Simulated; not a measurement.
**Calculated I-127 nuclear quadrupole resonance for KAuI4O12**

Cell: a computed structure from the Materials Project (it need not be an observed phase), taken as it stands.

Space group C2 (No. 5); a = 13.7327, b = 5.6873, c = 8.5149 Å, β = 108.99°.

| site | Wyckoff | site symmetry | x | y | z |
| --- | --- | --- | --- | --- | --- |
| K | 2a | 2 | 0.5000 | 0.4881 | 0.0000 |
| Au | 2b | 2 | 0.5000 | 0.2974 | 0.5000 |
| I3 | 4c | 1 | 0.6501 | 0.9914 | 0.3407 |
| I5 | 4c | 1 | 0.6810 | 0.0483 | 0.8343 |
| O7 | 4c | 1 | 0.6501 | 0.8358 | 0.5279 |
| O9 | 4c | 1 | 0.5239 | 0.9168 | 0.1963 |
| O11 | 4c | 1 | 0.6168 | 0.2993 | 0.4030 |
| O13 | 4c | 1 | 0.8021 | 0.1403 | 0.8093 |
| O15 | 4c | 1 | 0.6976 | 0.1753 | 0.0388 |
| O17 | 4c | 1 | 0.6024 | 0.3174 | 0.7301 |

One atom of each set is listed; the run and its k-mesh use a cell of 18 atoms with edges of 7.43, 7.43, 8.51 Å.

Computed with an electronic-structure code: DFT, PBE, plane waves and PAW, scalar-relativistic, 420 eV cutoff, Γ-centred 5×5×3 k-points, Fermi–Dirac smearing 0.02 eV.

I-127: I = 5/2, Q = -688.2 mb (year-2017 value). Static lattice, zero field.

Problem. At which frequencies do the I-127 NQR lines lie?

Solution. For I = 5/2 and η = 0 the lines are 3|C_Q|/20 and twice that; η pulls their ratio below 2.

| site | atoms | V_zz (10²¹ V/m²) | C_Q (MHz) | η | line frequencies (MHz) |
| --- | --- | --- | --- | --- | --- |
| I3 | 2 | -51.5 | 857 | 0.40 | 149.3, 249.7 |
| I5 | 2 | -48.6 | 809 | 0.22 | 127.8, 240.3 |

At I5 V_zz stands upright on the plane through its three neighbours (within 8°).

The largest force is 0.3 eV/Å, so the atoms aren't at the calculated equilibrium and relaxing them would move these values. Without spin–orbit coupling the gradients at and beside I can be off by some per cent, at some sites by more.

Timing: the run behind this (18 atoms in its input) took 2.6 min of wall time on one thread of Arm Neoverse V1. Launch command: `dft run input.yaml --threads 1 --pin off --max-ram 2560MiB --backend cpu --events-out ev --progress --plain --runs-dir out`. The host was shared, so the time is rough. The program was a development build.
